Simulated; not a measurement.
The system is BaO.

```
Ba O
1.0
     0.00000    2.75000    2.75000
     2.75000    0.00000    2.75000
     2.75000    2.75000    0.00000
Ba O
1 1
Cartesian
  0.0000 0.0000 0.0000
  2.7500 2.7500 2.7500
```

```yaml
Program: an electronic-structure code
Task: relaxation of cell and atoms
Functional: RPBE
Dispersion: D4
Potentials_or_basis: all-electron LAPW, scalar-relativistic
Basis_error_allowed: 0.001 eV/atom
k_mesh: 8 × 8 × 8
Occupations: fermi-dirac, width 0.1 eV
Spin: no spin polarisation
```

At the start: volume 20.80 Å³/atom.

Question: How do energy, volume and symmetry change on relaxing?

Answer: Over 4 steps the energy falls by 7.4 meV/atom and the volume is 21.65 Å³/atom (+4.1 %); space group Fm-3m (No. 225, to 0.05 Å).

The path:
```
step  energy change (eV)  largest force (eV/Å)  volume (Å³)
   1              0.0000                0.0000        41.59
   2             -0.0146                0.0000        43.50
   3             -0.0148                0.0000        43.30
   4             -0.0148                0.0000        43.30
```

Final structure:
```
Ba O
1.0
     0.00000    2.78707    2.78707
     2.78707    0.00000    2.78707
     2.78707    2.78707    0.00000
Ba O
1 1
Direct
  0.00000 0.00000 0.00000
  0.50000 0.50000 0.50000
```

Timing: the RPBE+D4 cell relaxation behind this (2 atoms in its input) took 15 s of wall time on one thread of Arm Neoverse V2, with a peak memory of 0.27 GiB. Launch command: `dft run input.yaml --threads 1 --pin off --max-ram 3072MiB --backend cpu --events-out ev --progress --plain --runs-dir out`. The host was shared with other jobs. The program was a development build.
